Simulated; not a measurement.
**Is this In3Co structure stable?**

It was relaxed at this level from a Materials Project cell.

The calculation used an electronic-structure code, DFT PBE, scalar-relativistic, plane waves, PAW. The final run on the 8-atom cell used 420 eV, a Γ-centred 6×6×10 mesh, 0.10 eV smearing and no spin polarisation.

```xyz
8
Lattice="4.7014 -4.7279 0.0000 4.7014 4.7279 0.0000 0.0000 0.0000 3.8761" Properties=species:S:1:pos:R:3 pbc="T T T"
In    2.3507    2.3639    0.0000
In    2.3507   -2.3639    0.0000
In    3.2397    0.0000    1.9381
In    6.1632    0.0000    1.9381
In    4.7014    3.2351    1.9381
In    4.7014   -3.2351    1.9381
Co    8.0871    0.0000    0.0000
Co    1.3158    0.0000    0.0000
```

The zero of energy is the elements' standard structures at the same level; no fitted shifts are applied.

**Question.** These tests were run: energy against the elements; phonons on a 1×1×2 q mesh. What do they show?

**Answer.**

| test | result |
| --- | --- |
| energy against the elements | +0.05 eV/atom |
| phonons on a 1×1×2 q mesh | no imaginary mode on the mesh, but the interpolation dips to 17i cm⁻¹ between its points |

It fails one test: energy against the elements. It may still be a metastable minimum. Undecided within the accuracy: phonons on a 1×1×2 q mesh.

Trial moments died out on the coarse mesh, so the last step has no spin; another magnetic start might hold. The run for the phonons used a 6×6×10 k mesh and Fermi–Dirac smearing of 0.15 eV.

Wall time of the runs, where recorded: PBE single point (8 atoms), 29 s; PBE cell relaxation (8 atoms), 2.6 min; PBE phonon run, 20 min. They ran on 4 threads of Arm Neoverse V1. Launch command: `dft run input.yaml --threads 4 --pin off --max-ram 8192MiB --backend cpu --events-out ev --progress --plain --runs-dir out`. This isn't a like-for-like benchmark. The hosts were shared, so the times are rough. The program was a development build.
